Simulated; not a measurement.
## Ir: the effect of functional

Crystal: Ir.

```xyz
2
Lattice="2.7142 0.0000 0.0000 -1.3571 2.3506 0.0000 0.0000 0.0000 4.4020" Properties=species:S:1:pos:R:3 pbc="T T T"
Ir    0.0000    1.5670    1.1005
Ir    1.3571    0.7835    3.3015
```

This isn't the form of Ir at room conditions, which is fcc.

The cell isn't the ideal one: volume scaled by 0.96.

Alike in all runs:

| Quantity | Value |
| --- | --- |
| Program | unnamed code |
| Task | single point |
| Potentials or basis | all-electron LAPW, scalar-relativistic |
| Cutoff | 286 eV (chosen from the basis error) |
| Basis error allowed | 0.001 eV/atom |
| k mesh | 11 × 11 × 6 |
| Occupations | fermi-dirac, width 0.05 eV |
| Spin | no spin polarisation |

| functional | pressure (GPa) |
| --- | --- |
| LDA | -3.8 |
| PBEsol | ? |
| r2SCAN | 6.4 |

Question: What does the run with functional PBEsol give?

Answer: Pressure 2.1 GPa.

Runs at the PBE level aren't shown here.

Wall time of the runs with 2 atoms in the input: PBEsol single point, 39 s; r2SCAN single point, 40 s; LDA single point, 40 s. They ran on one thread of Intel Xeon at 2.7 GHz. This isn't a like-for-like benchmark. The hosts were shared with other jobs. The program was a development build.
